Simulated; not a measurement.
# RbPH2O4: Rb-85 nuclear quadrupole resonance

Cell: a Materials Project structure (computed, not necessarily an observed phase), taken as it stands.

Space group P2_1/m (No. 11); a = 4.9017, b = 6.2169, c = 7.5463 Å, β = 108.14°.

| site | Wyckoff | site symmetry | x | y | z |
| --- | --- | --- | --- | --- | --- |
| Rb | 2e | m | 0.7908 | 0.7500 | 0.7428 |
| H3 | 2e | m | 0.8213 | 0.2500 | 0.6188 |
| H5 | 2b | -1 | 0.5000 | 0.0000 | 0.0000 |
| P | 2e | m | 0.2963 | 0.2500 | 0.7525 |
| O9 | 2e | m | 0.0053 | 0.2500 | 0.5829 |
| O11 | 2e | m | 0.5377 | 0.2500 | 0.6662 |
| O13 | 4f | 1 | 0.2907 | 0.0448 | 0.8703 |

One atom of each set is listed.

The numbers come from a DFT calculation (PBE, plane waves and PAW, scalar-relativistic, 420 eV cutoff, Γ-centred 5×4×3 k-points, Fermi–Dirac smearing 0.02 eV).

Rb-85: I = 5/2, Q = 276.0 mb (year-2017 value). Static lattice, zero field.

(1) The simulated lines lie at 1.29, 2.00 MHz. What are |C_Q|, η and |V_zz| at Rb?

Answers

(1) For I = 5/2 and η = 0 the lines are 3|C_Q|/20 and twice that; η pulls their ratio below 2. Here |C_Q| = 6.97 MHz, η = 0.49 and |V_zz| = 1.04 × 10²¹ V/m². The calculation gives V_zz positive; the lines don't show the sign. The site has 4 O at 2.93–3.00 Å; also 6 O at 3.32–3.43 Å.

Without spin–orbit coupling (the program notes it for Rb) the gradients can shift by some per cent, and by up to a factor of two, as the program warns.

The run took 13 s of wall time (13 s of CPU time) and 0.62 GiB at its peak, on 1 thread of Intel Xeon 6975P-C (Granite Rapids) (x86_64; 16 cores open to the job, memory cap 2.5 GiB, no GPU), a shared host with a load of 0.6 a core.
